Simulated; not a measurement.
NbN, DFT, PBE, PAW with the program's default frozen-core files, scalar-relativistic, run on 1 thread of Arm Neoverse V1 on a shared host.

The geometry is COD entry 1538667, unchecked; take it as a test cell. The listed cell was then made from it by scaling, straining or moving an atom.

Command: `dft run input.yaml --threads 1 --pin off --max-ram 3072MiB --backend cpu --events-out ev --progress --plain --runs-dir out`

```yaml
crystal:
  lattice:
    - [0.0, 2.1945, 2.128665]
    - [2.1945, 0.0, 2.128665]
    - [2.1945, 2.1945, 0.0]
  atoms:
    - { symbol: Nb, position: [0.5, 0.5, 0.5] }
    - { symbol: "N", position: [0.0, 0.0, 0.0] }
kpoints:
  mp_grid: { grid: [13, 13, 13] }
scf:
  occupations: { method: fermi_dirac, width: 0.08 }
hamiltonian:
  xc: pbe
  pseudopotentials: { kind: paw }
output:
  forces: true
  stress: true
  eigenvalues: true
  efg: { contact_densities: true }
  write_density: true
  write_potential: true
  elf: true
  volumetric_format: npy
```

Problem. How large is the problem that the program sets up?

Solution. 196 irreducible k-points, 395 plane waves at Γ, 13 bands.

Problem. Estimate the wall time and the peak memory.

Solution. 7.1 s of wall time for 6 SCF iterations, with a peak of 0.38 GiB. Times on shared machines scatter by tens of per cent.

Problem. And the same cell and mesh by crystal-made all-electron datasets, asked for forces, stress, eigenvalues, efg, on the same hardware?

Solution. 27 s, peak memory 0.57 GiB.
